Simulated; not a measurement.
## AlGaN₂ on a mismatched substrate

Theory: DFT LDA, scalar-relativistic, plane waves, PAW. Settings: 420 eV cutoff, 12×12×6 k-mesh, Gaussian smearing of 0.02 eV, no spin polarisation.

Starting point, cell and atoms relaxed:

```xyz
4
Lattice="3.1194 0.0000 0.0000 -1.5597 2.7015 0.0000 0.0000 0.0000 5.0521" Properties=species:S:1:pos:R:3 pbc="T T T"
Al    0.0000    0.0000    5.0496
Ga    1.5597    0.9005    2.5119
N     1.5597    0.9005    0.5701
N     0.0000    0.0000    3.1668
```

The a-b plane is strained alike in both directions, as on a substrate, while c and the atoms relax within the symmetry that the strain leaves. Stress is positive in compression; energies are free energies at the smearing used, per atom.

| strain (%) | c (Å) | σ in plane (GPa) | ΔE (meV/atom) |
| --- | --- | --- | --- |
| -6.0 | 5.2071 | 34.57 | 126.14 |
| -4.0 | 5.1561 | 21.54 | 53.88 |
| -2.0 | 5.1048 | 10.04 | 12.91 |
| +0.0 | 5.0521 | -0.03 | 0.00 |
| +2.0 | 4.9994 | -8.71 | 11.99 |
| +4.0 | 4.9434 | -16.03 | 45.64 |
| +6.0 | 4.8825 | -22.03 | 97.60 |

**Question.** Get the biaxial modulus twice, from the stresses and from the energies of the innermost pair.

**Answer.** From stress: M = −Δσ/Δε = (10.04 − (-8.71)) / 0.040 = 469 GPa. Two in-plane directions each store σε/2, so the energy density is Mε²: M = (mean ΔE)/(V ε²) = 12.45 meV / (10.644 Å³ × 0.020²) × 0.16022 GPa Å³/meV = 468 GPa. The two agree.

**Question.** How well does Mε², with M from the stresses, predict the outermost points?

**Answer.** 112.1 meV predicted against 126.1 computed at -6.0 %; 112.1 meV predicted against 97.6 computed at +6.0 %. Compression costs more than stretching, the usual sign of bonds that stiffen as they shorten.

**Question.** How does c respond, and up to what thickness can a film with 1 % or 2 % misfit stay coherent on a thick substrate?

**Answer.** c answers with ε_c = −0.52 ε. In an isotropic solid that ratio is 2ν/(1 − ν), so ν = r/(2 + r) = 0.21. A film of thickness h stores Mε²h per area, 46.9 mJ/m² per nm at 1 %. The Matthews–Blakeslee balance for pure edge misfit dislocations, h = b/(8πf(1 + ν)) × (ln(h/b) + 1), with b taken as the in-plane vector a = 3.12 Å, solved by iteration, gives 3.5 nm at f = 1 % and 1.2 nm at 2 %. This is an isotropic estimate in which the moduli cancel; the real Burgers vector, glide system, anisotropy and slow kinetics can shift it by a factor of a few, mostly upward.

Cost: 7 runs of about 12 core-minutes in all, on Intel Xeon Processor @ 2.50GHz (Skylake/Cascade Lake) (shared hosts).